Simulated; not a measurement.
# MgSe: stiffness from a series of strains

```
CELL_PARAMETERS angstrom
4.22147 0.00000 0.00000
-2.11073 3.65590 0.00000
0.00000 0.00000 6.81672
ATOMIC_POSITIONS crystal
Mg 0.66667 0.33333 0.49831
Mg 0.33333 0.66667 0.99831
Se 0.66667 0.33333 0.87669
Se 0.33333 0.66667 0.37669
```

Atom numbers follow the list: Mg1, Mg2, Se3, Se4.

The cell is the one relaxed in the Materials Project (mp-1018040), not relaxed further here; entries there can be hypothetical.

Level of theory: DFT, PBEsol, all-electron LAPW, scalar-relativistic.

Numerical set-up: a Γ-centred 7×7×4 k mesh, Fermi–Dirac smearing of 0.01 eV, basis error target 0.5 meV/atom, no spin polarisation.

The strain is applied along the Cartesian axes of the cell as listed (the other components stay zero). Fractional coordinates are held (clamped ions).

σ is the change of stress from the unstrained cell, whose pressure is -0.26 GPa (positive in compression); in σ tension is positive, so slopes are stress–strain coefficients at that pressure.

Only quantities that a quadratic follows smoothly over the whole series are listed; rougher ones are left out.

| εxx = εyy | σzz (GPa) | σxx (GPa) |
| --- | --- | --- |
| -0.0300 | -1.31 | -4.29 |
| -0.0200 | -0.83 | -2.71 |
| 0.0000 | 0.00 | 0.00 |
| 0.0100 | 0.36 | 1.15 |
| 0.0200 | 0.70 | 2.17 |
| 0.0300 | 1.01 | 3.08 |

Fit the series and read off the stiffness at zero strain.

Least-squares fits y = p0 + p1 x + p2 x² to the rows give σzz (GPa): p1 = 38.5, p2 = -160; σxx (GPa): p1 = 123, p2 = -670. So C13 + C23 = 39 GPa and C11 + C12 = 123 GPa, for these axes.

One run, at εxx = εyy = -0.0100, is withheld. Predict its row.

The fits give -0.40, -1.30; the run gave -0.40, -1.28.

Time and hardware: 7 timed runs behind this (inputs of 4 atoms) took 42 to 80 s of wall time each (median 52 s), on one thread of Arm Neoverse V1 or Arm Neoverse V2. Launch command: `dft run input.yaml --threads 1 --pin off --max-ram 6144MiB --backend cpu --events-out ev --progress --plain --runs-dir out`. The hosts were shared, and the program was a development build.
